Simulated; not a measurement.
**Charge transition levels of the H interstitial in AlAs, term by term**

Method: DFT PBE, scalar-relativistic, plane waves, PAW. Settings: 420 eV cutoff, 2×2×2 k-mesh, Gaussian smearing of 0.01 eV, collinear spin in charge 0 alone.

Host crystal, relaxed:

```yaml
crystal:
  lattice:
    - [0.00000, 2.86396, 2.86396]
    - [2.86396, 0.00000, 2.86396]
    - [2.86396, 2.86396, 0.00000]
  atoms:
    - { symbol: Al, position: [0.00000, 0.00000, 0.00000] }
    - { symbol: As, position: [0.75000, 0.75000, 0.75000] }
```

The H interstitial was set at (0.250, 0.250, 0.250) of the host cell, in a supercell of 16 sites (376 Å³), relaxed at fixed cell in each charge q. The host's Kohn–Sham gap is 1.50 eV and its static dielectric constant 11.6 (mean). For each charge: the supercell's free energy over the neutral one with q electrons exchanged at the valence band top, F(q) − F(0) + qE_v; the image-charge term; and the term that aligns the potential far from the defect with the host's.

```tsv
q	F(q) − F(0) + qE_v (eV)	image charge (eV)	alignment (eV)
+1	0.132	0.249	-0.082
0	0.000	0.000	0.000
-1	0.336	0.249	-0.044
```

Q: Add the terms and find the levels between neighbouring charges, ε(q/q′) = [A(q′) − A(q)]/(q − q′), with and without the two corrections.

A: A(q): 0.299 eV for +1, 0.000 eV for 0, 0.541 eV for -1.
```tsv
level	corrected (eV over E_v)	uncorrected (eV)
(+1/0)	-0.30	-0.13
(0/-1)	0.54	0.34
```

As a check, a point charge in a simple cubic cell of this volume has q²αe²/(2εL) = 0.245 q² eV (e² = 14.40 eV Å, α = 2.837, L = 7.22 Å); the shape of the real cell can change it somewhat. The term grows as q², so it pushes donor levels down and acceptor levels up. The program doubts the alignment for q = +1, -1, so levels beside it are uncertain by about that term.

Q: Which of these charges is lowest with the Fermi level at the valence band top, at mid-gap and at the conduction band bottom?

A: The line A(q) + qE_F that lies lowest gives the charge: 0 at E_F = 0.00 eV, -1 at E_F = 0.75 eV, -1 at E_F = 1.50 eV. (+1/0) falls outside this Kohn–Sham gap, so the change of charge isn't reached within it; the real gap is usually wider and may hold a localised level, while a level that comes from a carrier in the host's bands only marks the band edge and moves with it. In charge +1, 0 the cell has partly filled levels, from a carrier spread over the host's bands, a defect level that the small cell broadens into a band, or a degenerate defect level that the symmetric start can't split, so the levels beside it are doubtful. In charge +1 the extra carrier may sit in the host's bands, sampled away from their edge; a term of -0.30 eV would put the level beside it at that edge (it also undoes corrections that don't apply to a spread carrier) and isn't included above. Charges beyond those computed could lie lower near the band edges.

Q: The neutral defect forms at 1.85 eV with atoms taken from and returned to the elements. What are the formation energies at those three Fermi levels, and what share of sites would hold the defect at 1200 K with E_F at mid-gap, if the host still stood at that temperature?

A: E_f = E_f(0) + A(q) + qE_F = 1.85, 1.64, 0.89 eV. In the dilute limit the share is exp(−E_f/k_BT) = exp(−1.639/0.1034) = 1.3×10⁻⁷, leaving out degeneracy and vibrational entropy. This is the H-rich limit; a poorer supply of H, or a competing compound of it, raises E_f. The small cell and the narrow Kohn–Sham gap leave errors of tenths of an eV or more, which change the share by orders of magnitude.

Time and hardware: 7 of the runs behind this took 1.2 to 16 s of wall time each (median 4.9 s), on 1 to 4 threads of Intel Xeon Platinum 8488C (Sapphire Rapids), where recorded. Among them: PBE single point (16 atoms), 1.2 s on 4 threads; PBE relaxation (3 runs, 17 atoms), 4.9 to 9.7 s each on 4 threads. The times give a sense of scale, and aren't a controlled comparison. Some machines were shared, so the times are rough. The program was a development build.
